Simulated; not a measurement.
# NbB2 (P6/mmm): further runs

One crystal, NbB2, is run at these levels: PBEsol; tasks: density of states, phonons, elastic constants.

Everything below comes from runs of the program. Logs are shortened: lines on timing, memory, paths and dates and some standing lists are left out, and cuts for length are marked.

## 1. Starting point

The structure is hexagonal, space group P6/mmm (No. 191). Conventional cell: a = 3.086 Å, b = 3.086 Å, c = 3.306 Å, α = 90.00°, β = 90.00°, γ = 120.00°. Nb (site symmetry 6/mmm) has 12 B at 2.43 Å as nearest neighbours. B (site symmetry -6m2) has 3 B at 1.78 Å as nearest neighbours.

## 2. Density of states, PBEsol

File input.yaml:

```yaml
crystal:
  lattice:
    - [3.086, 0.0, 0.0]
    - [-1.543, 2.6725543961, 0.0]
    - [0.0, 0.0, 3.306]
  atoms:
    - { symbol: Nb, position: [0.0, 0.0, 0.0] }
    - { symbol: B, position: [0.6666666667, 0.3333333333, 0.5] }
    - { symbol: B, position: [0.3333333333, 0.6666666667, 0.5] }
kpoints:
  mp_grid: { grid: [10, 10, 8] }
scf:
  occupations: { method: fermi_dirac, width: 0.05 }
hamiltonian:
  xc: pbesol
  pseudopotentials: { kind: all_electron, datasets: crystal }
output:
  forces: true
  stress: true
  eigenvalues: true
  dos: { projected: false, de: 0.1, e_range: [-14, 8] }
```

Potentials or basis: all-electron PAW datasets made for the crystal.

The run is started by

```sh
$ dft run input.yaml --threads 2 --pin off --max-ram 8192MiB --backend cpu --events-out ev --progress --plain --runs-dir out
```

What it wrote:

```text
Warning: RAYON_NUM_THREADS=2 ignored (pool sized by the plan → 2); use --threads N
hamiltonian.pseudopotentials.datasets: crystal makes datasets for this crystal and solves the spheres of its atoms anew in each pass: cutoff 320.0 eV, the density's 1280.0 eV; for an error of 0.50 meV an atom under PBE, 1.5 meV for the cell; an energy difference from a run of another recipe may be off by several times the error for the cell, under r2SCAN by more, where some 0.1 meV an atom stays at smaller errors; B in spheres of 0.889 Å, 3 of its electrons in bands; Nb in spheres of 1.376 Å, 13 of its electrons in bands
Engine: dft, x86_64-unknown-linux-gnu
Pseudopotentials: kind: all_electron
Pseudopotential: Nb, paw, valence charge 13, recommended cutoff 320 eV (normal), crystal/all_electron/pbesol/scalar/gaussian/Nb, Koelling and Harmon's equation, gaussian nucleus
Pseudopotential: B, paw, valence charge 3, recommended cutoff 320 eV (normal), crystal/all_electron/pbesol/scalar/gaussian/B, Koelling and Harmon's equation, gaussian nucleus
Functional definition: PBEsol
  exchange = pbesol_x
  correlation = pbesol_c
Crystal: 3 atoms, lattice volume = 27.266 Å³
Basis set: ecut = 320 eV, 363 PW (Γ), exchange–correlation on 40×40×40 points (8 copies of the dense FFT grid, shifted against one another)
Bands: 14, of which v1, the nominal top of the filled ones, is band 10 counted from 1 (9 counted from 0)
Symmetry: 24 space group operations
Space group: P6/mmm (ITA 191), of the structure as read, at distance tolerance 3.0e-5 Å
k-points: 70 of 800
Non-local potential: Nb, projectors of the file, l = 0: 2, l = 1: 2, l = 2: 2
Non-local potential: B, projectors of the file, l = 0: 1, l = 1: 1
PAW form: soft (Blöchl's): semilocal exchange-correlation on the pseudo side does not see the compensation charge
PAW one-centre angular grid: Nb, 590 points (default); XC on its mesh's 1889 points in the sphere
PAW one-centre angular grid: B, 110 points (default); XC on its mesh's 1937 points in the sphere
Initial density: superposition of atomic densities (neutral atoms: chi_scale 0, normalization atom)
Initial wavefunctions: pseudopotential atomic-orbital guess
Functional: x = pbesol(κ = 0.804, μ = 0.12345679012345678), c = pbesol(β = 0.046)
iter 1 solved again at ethr=6.12e-2 eV; its pass at ethr=1.00e-1 eV (dr2=1.16e1 eV) is discarded
SCF iter   1: F=—  HF=-105240.095307 eV  |F-HF|=—  |Δ(HF+E_count)|=         —  Δρ=1.52e-1  dr2=1.20e1  ethr=6.12e-2  ⟨swp⟩=2.0  Hψ=5206  notcnv=0
preconditioner: auto → none  [metal: Δε(μ)=0.035 eV  Ē_g=10.831 eV  σ=0.050 eV  W_gap=0.17  n_scr=8 (ndim 8)  ℏωp=23.6 eV  f_vac=0.000  D(μ)=1.00/eV (n_scr^D=8)  sad-step TF]
SCF iter   2: F=—  HF=-105237.788885 eV  |F-HF|=—  |Δ(HF+E_count)|=    2.31e0  Δρ=7.14e-2  dr2=2.59e0  ethr=6.12e-2  ⟨swp⟩=2.7  Hψ=2031  notcnv=0  defer=6
SCF iter   3: F=—  HF=-105237.244678 eV  |F-HF|=—  |Δ(HF+E_count)|=   5.44e-1  Δρ=3.34e-2  dr2=5.19e-1  ethr=1.37e-2  ⟨swp⟩=3.7  Hψ=2672  notcnv=0  defer=5
iter 4 solved again at ethr=8.52e-6 eV; its pass at ethr=2.73e-3 eV (dr2=1.62e-3 eV) is discarded
SCF iter   4: F=—  HF=-105237.169460 eV  |F-HF|=—  |Δ(HF+E_count)|=   7.52e-2  Δρ=3.42e-3  dr2=1.76e-3  ethr=8.52e-6  ⟨swp⟩=3.2  Hψ=5084  notcnv=0  defer=2
SCF iter   5: F=—  HF=-105237.172585 eV  |F-HF|=—  |Δ(HF+E_count)|=   3.13e-3  Δρ=1.69e-3  dr2=5.80e-4  ethr=8.52e-6  ⟨swp⟩=3.2  Hψ=2064  notcnv=0
SCF iter   6: F=—  HF=-105237.173093 eV  |F-HF|=—  |Δ(HF+E_count)|=   5.08e-4  Δρ=5.13e-4  dr2=1.08e-4  ethr=3.05e-6  ⟨swp⟩=3.0  Hψ=2337  notcnv=0
SCF iter   7: F=—  HF=-105237.173073 eV  |F-HF|=—  |Δ(HF+E_count)|=   2.01e-5  Δρ=4.07e-5  dr2=3.56e-7  ethr=5.69e-7  ⟨swp⟩=3.0  Hψ=1861  notcnv=0
SCF iter   8: F=—  HF=-105237.173013 eV  |F-HF|=—  |Δ(HF+E_count)|=   6.08e-5  Δρ=2.07e-5  dr2=1.72e-7  ethr=1.87e-9  ⟨swp⟩=3.5  Hψ=2404  notcnv=0
SCF iter   9: F=-105237.173013 eV  HF=-105237.173013 eV  |F-HF|=1.31e-10  |Δ(HF+E_count)|=   1.31e-8  Δρ=1.64e-6  dr2=3.97e-10  ethr=9.03e-10  ⟨swp⟩=2.9  Hψ=1782  notcnv=0
SCF 1 converged in 9 iterations: F = -105237.173014 eV  dr2 = 3.97e-10
  Residual-converged pass: ⟨swp⟩=3.4  Hψ=2235  notcnv=0  max |occ|·‖R‖ = 6.4e-6 eV (tolerance 6.5e-6 eV)  dr2=5.37e-10  dr2_onsite=6.03e-10  max |Δocc| = 2.1e-9
SCF converged after 9 iterations
Free energy (F): -105237.173014 eV
Harris-Foulkes:  -105237.173014 eV  (|F-HF|=1.31e-10)
Internal energy: -105237.163060 eV  (E = F + TS)
E sigma→0 (E₀):  -105237.168037 eV
Entropy (-TS):   -0.009954 eV (-3.318 meV/atom)
Past the cutoff: the bands carry plane waves up to 1.75 times it, of which those up to 1.5 times it add -0.000405 eV an atom, each by itself; the spheres take 0.000222 eV an atom off the energy for waves past 1.75 times it
By the cutoff:   a pressure is off by up to 0.009 GPa (1.2 times the spheres' own share and the shells' term, over an atom's volume, and 0.004 GPa: a bound that held against runs at twice the plane waves)
Past the cutoffs: a stress includes 0.0019 GPa for waves and charges beyond them, in addition to the slope of what the spheres take
In the spheres:  the bands' charges fall short by 7.4e-7 e at most (sound up to 1e-3)
Fermi energy:    20.209911 eV
--- Per-component energies (eV) ---
  E_band       = 14.929011
  E_kinetic    = 299.182237
  E_local      = -397.054827  (includes V_loc(G=0)·N_el)
  E_nonlocal   = 47.097382
  E_hartree    = 244.912207
  E_xc         = -141.223109
  E_vxc        = -184.125591  (∫ρ·V_xc dr)
  E_paw        = -105802.270061  (= ΣΔE_a)
  E_vpaw       = -2311.593931  (= ΣTr[D̂ρ^β])
  E_ewald      = -1559.406015
  E_smearing   = -0.009954  (= −TS)
  E_closure    = 2071.599127  (closes the sum)
  Σ components = -105237.173014   (vs F -105237.173014, Δ=0.00e0)
  The terms above E_closure are by the made datasets' own strengths, without shells solved beside the bands.
--- Forces (eV/Å), atoms counted from 1 ---
  atom   1  Nb    -0.00000000    -0.00000000     0.00000000
  atom   2  B     -0.00000000     0.00000000     0.00000000
  atom   3  B      0.00000000    -0.00000000    -0.00000000
  max |Σ_I F_I| component: 3.70e-17 eV/Å
--- Stress (GPa, compression-positive) ---
        1.190182      -0.000000      -0.000000
       -0.000000       1.190182      -0.000000
       -0.000000      -0.000000      -1.090585
  P = ⅓ Tr σ = 0.4299 GPa (4.299 kbar)
--- Band table (eV; the first three rows and the last of 70) ---
  k-point 0: bands = ["-35.3851", "-11.6157", "-11.1372", "-11.1372", "5.8964", "15.8722", "15.8962", "15.8962", "17.0765", "21.5210", "21.5210", "23.4240", "23.4240", "24.5705"]
  k-point 1: bands = ["-35.3816", "-11.6733", "-11.1326", "-11.1326", "6.1514", "14.9988", "16.0729", "16.0729", "17.8367", "20.6795", "20.6795", "22.8812", "22.8812", "24.6805"]
  k-point 2: bands = ["-35.3730", "-11.8097", "-11.1217", "-11.1217", "6.8456", "13.6002", "16.5965", "16.5965", "19.0376", "19.5128", "19.5128", "21.6026", "21.6026", "24.6249"]
  k-point 69: bands = ["-35.2564", "-11.7876", "-11.6970", "-11.5524", "9.5885", "10.5443", "14.0490", "15.7802", "15.9154", "22.4696", "24.6054", "24.7025", "25.2498", "26.1104"]
  guard bands above this table: 0 of the run's 14 bands, where the rule asks 2: the bands that hold charge and the lowest empty level above them stay in the table. A level can be missing at the table's top as with no guard band: raise scf.n_extra_bands
```

It took 3.9 s on 2 threads of AMD EPYC 7R43 (Zen 3), shared host; peak memory 0.43 GiB.

What came out:

| Item | Value |
| --- | --- |
| Free energy | -105237.1730 eV |
| Pressure | 0.4 GPa |
| Band gap on the k mesh | none (metal or under the smearing width) |

Levels at points of the mesh, in eV from the Fermi level:
| k point | band 5 | band 6 | band 7 | band 8 | band 9 | band 10 | band 11 | band 12 | band 13 | band 14 |
| --- | --- | --- | --- | --- | --- | --- | --- | --- | --- | --- |
| (0.00, 0.00, 0.00) | -14.31 | -4.34 | -4.31 | -4.31 | -3.13 | 1.31 | 1.31 | 3.21 | 3.21 | 4.36 |
| (0.00, 0.00, -0.50) | -11.93 | -8.63 | -1.93 | -1.93 | -1.75 | -1.75 | -1.16 | -1.16 | 0.66 | 4.34 |
| (0.00, -0.50, 0.00) | -10.56 | -9.76 | -5.25 | -4.50 | -4.22 | 0.36 | 1.78 | 2.67 | 3.28 | 6.05 |
| (0.00, -0.50, -0.50) | -11.37 | -8.16 | -6.27 | -5.85 | -3.36 | 2.20 | 3.05 | 3.64 | 5.16 | 5.22 |

States per cell in windows of 0.5 eV (zero at the Fermi level; states under -8 eV left out):
```tsv
from (eV)	total
-8.0	0.30
-7.5	0.38
-7.0	0.38
-6.5	0.72
-6.0	0.56
-5.5	0.75
-5.0	1.25
-4.5	0.86
-4.0	0.79
-3.5	0.46
-3.0	0.29
-2.5	0.12
-2.0	0.07
-1.5	0.17
-1.0	0.34
-0.5	0.43
0.0	0.58
0.5	0.71
1.0	0.72
1.5	0.70
2.0	0.85
2.5	1.14
3.0	0.66
3.5	0.55
4.0	0.40
4.5	0.41
5.0	0.65
5.5	0.79
6.0	0.50
6.5	0.27
```

Caveat: the program warned that the printed levels may be off, so bands, gaps and densities of states are rough.

## 3. Phonons, PBEsol

Edit input.yaml of step 2 so:

```diff
@@ -15,7 +15,6 @@
   xc: pbesol
-  pseudopotentials: { kind: all_electron, datasets: crystal }
-output:
-  forces: true
-  stress: true
-  eigenvalues: true
-  dos: { projected: false, de: 0.1, e_range: [-14, 8] }
+  pseudopotentials: { kind: all_electron, lapw: { basis_error: 0.002 } }
+output: {}
+phonons:
+  method: fd
+  supercell: [1, 1, 1]
```

Potentials or basis: all-electron LAPW, scalar-relativistic.

The run is started by

```sh
$ dft run input.yaml --threads 2 --pin off --max-ram 8192MiB --backend cpu --events-out ev --progress --plain --runs-dir out
```

What it wrote:

```text
Warning: RAYON_NUM_THREADS=2 ignored (pool sized by the plan → 2); use --threads N
LAPW: plane waves up to 8.660 Å⁻¹, error target 2.0e-3 eV per atom; small_component_spin mean_spin; B in spheres of 0.864 Å, 5 of its electrons in bands, Dirac shells []; Nb in spheres of 1.213 Å, 31 of its electrons in bands, Dirac shells [] (how accurate: hamiltonian.pseudopotentials.lapw.basis_error, Limitations)
[... 2 set-up lines as earlier in the session ...]
Pseudopotential: Nb, LAPW, valence charge 31, lapw/all_electron/scalar/gaussian/Nb, Koelling and Harmon's equation, gaussian nucleus
Pseudopotential: B, LAPW, valence charge 5, lapw/all_electron/scalar/gaussian/B, Koelling and Harmon's equation, gaussian nucleus
[... 1 set-up line as earlier in the session ...]
[... 103 lines left out ...]
  k-point 2: bands = ["-415.1800", "-323.3347", "-323.3095", "-323.3095", "-173.1891", "-173.1829", "-173.1829", "-173.1644", "-173.1644", "-152.7439", "-152.7301", "-35.3731", "-11.8099", "-11.1216", "-11.1216", "6.8456", "13.6003", "16.5968", "16.5968", "19.0376", "19.5129", "19.5129", "21.6029", "21.6029", "24.6249"]
  k-point 69: bands = ["-415.1800", "-323.3347", "-323.3095", "-323.3095", "-173.1891", "-173.1829", "-173.1829", "-173.1644", "-173.1644", "-152.7379", "-152.7361", "-35.2565", "-11.7878", "-11.6969", "-11.5523", "9.5885", "10.5443", "14.0492", "15.7804", "15.9155", "22.4698", "24.6054", "24.7029", "25.2500", "26.1109"]
--- Phonons: 4 displaced members + reference (amplitude 0.01 Å, Σ member SCF iterations 26) ---
  symmetry images taken by strict's conditions (phonons.symmetry_images: auto; settled by no image being taken that strict refuses)
  ASR residual: 2.920e-3 → 0.000e0 eV/Å²; symmetrization residual: 1.745e-3 eV/Å²
  largest component of a force at the reference: 1.3e-16 eV/Å
  ASR residual per site (eV/Å²): 2.92e-3 1.89e-3 1.89e-3
  Γ frequencies (cm⁻¹): 0.00 0.00 0.00 438.03 438.03 494.99 538.86 801.74 801.74
  density of states and harmonic sums: on the 23×23×19 q-mesh, interpolated from the force constants of a 1×1×1 supercell (no non-analytic term)
  largest difference from the sums on the solved wave vectors: F 3.46e-1 eV, S 6.04e-4 and C_V 2.58e-4 eV/K
  zero-point energy: 0.250199 eV/cell   skipped modes (ω ≤ 0): 3   left out of the sums: 3.32e-5 of the cell's modes: C_V's classical limit lies that fraction below 3 k_B per atom; for a crystal, a wire or a layer, F and S can be off by more, and a phonons.interpolated_qmesh denser along its periods is the remedy for the sampling
```

Wall time 58 s (2 threads of AMD EPYC 7R43 (Zen 3), shared host); peak memory 0.55 GiB.

Results:

```
Free energy                   : -105237.1708 eV
Band gap on the k mesh        : none (metal or under the smearing width)
Highest phonon frequency at Γ : 802 cm⁻¹
```

Levels at points of the mesh, in eV from the Fermi level:
| k point | band 16 | band 17 | band 18 | band 19 | band 20 | band 21 | band 22 | band 23 | band 24 | band 25 |
| --- | --- | --- | --- | --- | --- | --- | --- | --- | --- | --- |
| (0.00, 0.00, 0.00) | -14.31 | -4.34 | -4.31 | -4.31 | -3.13 | 1.31 | 1.31 | 3.21 | 3.21 | 4.36 |
| (0.00, 0.00, -0.50) | -11.93 | -8.63 | -1.93 | -1.93 | -1.75 | -1.75 | -1.16 | -1.16 | 0.66 | 4.34 |
| (0.00, -0.50, 0.00) | -10.56 | -9.76 | -5.25 | -4.50 | -4.22 | 0.36 | 1.78 | 2.67 | 3.28 | 6.05 |
| (0.00, -0.50, -0.50) | -11.37 | -8.16 | -6.27 | -5.85 | -3.36 | 2.20 | 3.05 | 3.64 | 5.16 | 5.22 |

Phonon frequencies in cm⁻¹ (negative: imaginary):
```tsv
q point	frequencies
(0.000, 0.000, 0.000)	0 0 0 438 438 495 539 802 802
```

Caveat: a metal's response needs a denser mesh.

## 4. Elastic constants, PBEsol

Edit input.yaml of step 3 so:

```diff
@@ -10,3 +10,3 @@
 kpoints:
-  mp_grid: { grid: [10, 10, 8] }
+  mp_grid: { grid: [8, 8, 6] }
 scf:
@@ -16,5 +16,7 @@
   pseudopotentials: { kind: all_electron, lapw: { basis_error: 0.002 } }
-output: {}
-phonons:
-  method: fd
-  supercell: [1, 1, 1]
+output:
+  forces: true
+  stress: true
+elastic:
+  mode: relaxed_ion
+  stencil: two_point
```

The run is started by

```sh
$ dft run input.yaml --threads 2 --pin off --max-ram 8192MiB --backend cpu --events-out ev --progress --plain --runs-dir out
```

Wall time 59 s (2 threads of AMD EPYC 7R43 (Zen 3), shared host); peak memory 0.45 GiB.

The run converged. Its results:

```yaml
Free_energy: -105237.1504 eV
Pressure: 0.7 GPa
Band_gap_on_the_k_mesh: none (metal or under the smearing width)
Voigt_bulk_modulus: 304 GPa
```

Stress tensor (GPa, compression positive):
```
 1.21  0.00  0.00
 0.00  1.21  0.00
 0.00  0.00 -0.30
```

Levels at points of the mesh, in eV from the Fermi level:
```
             k point  band 16  band 17  band 18  band 19  band 20  band 21  band 22  band 23  band 24  band 25
  (0.00, 0.00, 0.00)   -14.43    -4.44    -4.43    -4.43    -3.25     1.21     1.21     3.10     3.10     4.25
 (0.00, 0.00, -0.50)   -12.05    -8.75    -2.05    -2.05    -1.85    -1.85    -1.27    -1.27     0.56     4.21
 (0.00, -0.50, 0.00)   -10.68    -9.88    -5.37    -4.61    -4.34     0.26     1.66     2.56     3.18     5.92
(0.00, -0.50, -0.50)   -11.49    -8.27    -6.39    -5.97    -3.49     2.11     2.94     3.53     5.06     5.12
```

Elastic tensor in Voigt notation (GPa, in the Cartesian axes of the cell as first typed):
```
591 126 224   0   0   0
126 591 224   0   0   0
222 222 413   0   0   0
  0   0   0 236   0   0
  0   0   0   0 236   0
  0   0   0   0   0 233
```

Caveat: the k mesh is thin for a metal, which can move the energy by tens of meV per atom; a metal's response needs a denser mesh; elastic constants of metals need much finer meshes, so these are rough.

## 5. The runs side by side

```csv
task,potentials or basis,k mesh,cutoff (eV),basis error allowed,gap on the mesh (eV),pressure (GPa)
density of states,all-electron PAW datasets made for the crystal,10 × 10 × 8,320,-,none,0.4
phonons,"all-electron LAPW, scalar-relativistic",10 × 10 × 8,286,0.002 eV/atom,none,-
elastic constants,"all-electron LAPW, scalar-relativistic",8 × 8 × 6,286,0.002 eV/atom,none,0.7
```

Alike in all rows: level PBEsol; no spin polarisation; cell as given; smearing fermi-dirac 0.05 eV.

Caveats: a metal's response needs a denser mesh (some runs); the program warned that the printed levels may be off, so bands, gaps and densities of states are rough (some runs); the k mesh is thin for a metal, which can move the energy by tens of meV per atom (some runs); elastic constants of metals need much finer meshes, so these are rough (some runs).

Compare energies only between runs with the same functional and basis.
